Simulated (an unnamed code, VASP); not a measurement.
## LiCl: VASP beside the unnamed code

```
Cl Li
1.0
     0.00000    2.56477    2.56477
     2.56477    0.00000    2.56477
     2.56477    2.56477    0.00000
Cl Li
1 1
Direct
  0.50000 0.50000 0.50000
  0.00000 0.00000 0.00000
```

Alike in both runs: task relaxation of cell and atoms; functional RPBE; dispersion D3(BJ); k mesh 9 × 9 × 9; occupations fermi-dirac, width 0.05 eV; no spin polarisation.

```csv
,VASP,unnamed code
version,VASP 6.6.1,unnamed code
potentials or method,"VASP PAW PBE potentials, release 64 (Cl, Li_sv)",unnamed-code PAW
plane-wave cutoff (eV),600,420
valence electrons in the cell,10,10
```

```tsv
	VASP	unnamed code	unnamed code less VASP
gap on the k mesh at the Fermi level, each at its own relaxed structure (eV)	7.21	7.18	-0.029
relaxed volume (Å³/atom)	13.42	13.50	+0.089
relaxed cell length with the largest relative difference (Å)	3.360	3.368	+0.0074
energy change over the relaxation (meV/atom)	-104	-96	+7.6
```

Caveats: the volume moved by over 15 %; the volume moved by -20 % from the deposited cell, more than functionals usually miss; the cutoff is under 1.25 times the usual one of these potentials, so pressure, stress and relaxed cells hold a basis-set (Pulay) error (VASP); the PAW data sets were made with another functional, which shifts forces and pressure a little (VASP); an odd mesh through Γ misses points on the zone boundary, where band edges often lie (VASP); odd divisions of the mesh miss points on the zone boundary, where band edges often lie, so the gap on the mesh can be too wide (unnamed code); the plane-wave basis is chosen anew once the cell has moved, so the energies of steps on either side of that aren't comparable (unnamed code). RPBE gaps usually lie below the measured ones, often by a third to a half.

Time and hardware:

- unnamed code: 2.6 s of wall time on 2 threads of an Arm Neoverse V1, started by `dft run input.yaml --threads 2 --pin off --max-ram 5632MiB --backend cpu --events-out ev --progress --plain --runs-dir out`.

Each run was timed once on a shared host, so it is rough. The unnamed code's time covers its whole relaxation, of 6 steps. The unnamed code was a development build.
